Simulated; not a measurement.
**Ti2Te2P: the effect of Hubbard term**

The system is Ti2Te2P.

```xyz
5
Lattice="1.8252 1.0538 9.9445 -1.8252 1.0538 9.9445 0.0000 -2.1075 9.9445" Properties=species:S:1:pos:R:3 pbc="T T T"
Te    0.0000    0.0000   23.0238
Te    0.0000    0.0000    6.8095
Ti    0.0000    0.0000   11.2722
Ti    0.0000    0.0000   18.5612
P     0.0000    0.0000    0.0000
```

The cell is a database's computed one.

Alike in all runs:

```yaml
Program: an electronic-structure code
Task: single point
Functional: PBEsol
Potentials_or_basis: built-in PAW
Cutoff: "420 eV (not typed: the program's choice for these potentials)"
k_mesh: 6 × 6 × 6
Occupations: fermi-dirac, width 0.05 eV
Spin: no spin polarisation
Hubbard_projectors: ortho-atomic (the default)
Double_counting: fll (the default)
```

Q: One run gave: pressure 1.9 GPa; largest force 0.31 eV/Å. Which Hubbard term did it use?
A. Ti d U = 2 eV
B. Ti d U = 6 eV
C. Ti d U = 4 eV
D. Ti d U = 8 eV
E. Ti d U = 3 eV

A: B.

| Hubbard term | pressure (GPa) | largest force (eV/Å) |
| --- | --- | --- |
| none | -3.1 | 0.19 |
| Ti d U = 2 eV | -1.7 | 0.05 |
| Ti d U = 3 eV | -0.9 | 0.03 |
| Ti d U = 4 eV | -0.1 | 0.12 |
| Ti d U = 5 eV | 0.8 | 0.21 |
| Ti d U = 6 eV | 1.9 | 0.31 |
| Ti d U = 8 eV | 10.6 | 1.30 |

Caveats: the PAW data sets come from PBE, with cores solved anew for the run's functional, which leaves a small shift of forces and pressure; U without spin polarisation on a metal has little footing (some runs); the U is typed as a test and isn't derived for this compound (some runs); forces of over 1 eV/Å show positions far from the minimum, so gaps and moduli don't describe the material at rest (some runs).

Runs at the PBE level aren't shown here.

Wall times with 5 atoms in the input: PBEsol single point, 6.7 s; PBEsol+U single point (6 runs), 8.7 to 14 s each. They ran on 2 threads of Arm Neoverse V1. Launch command: `dft run input.yaml --threads 2 --pin off --max-ram 5632MiB --backend cpu --events-out ev --progress --plain --runs-dir out`. The times give a sense of scale, and aren't a controlled comparison. The hosts were shared, and the program was a development build.
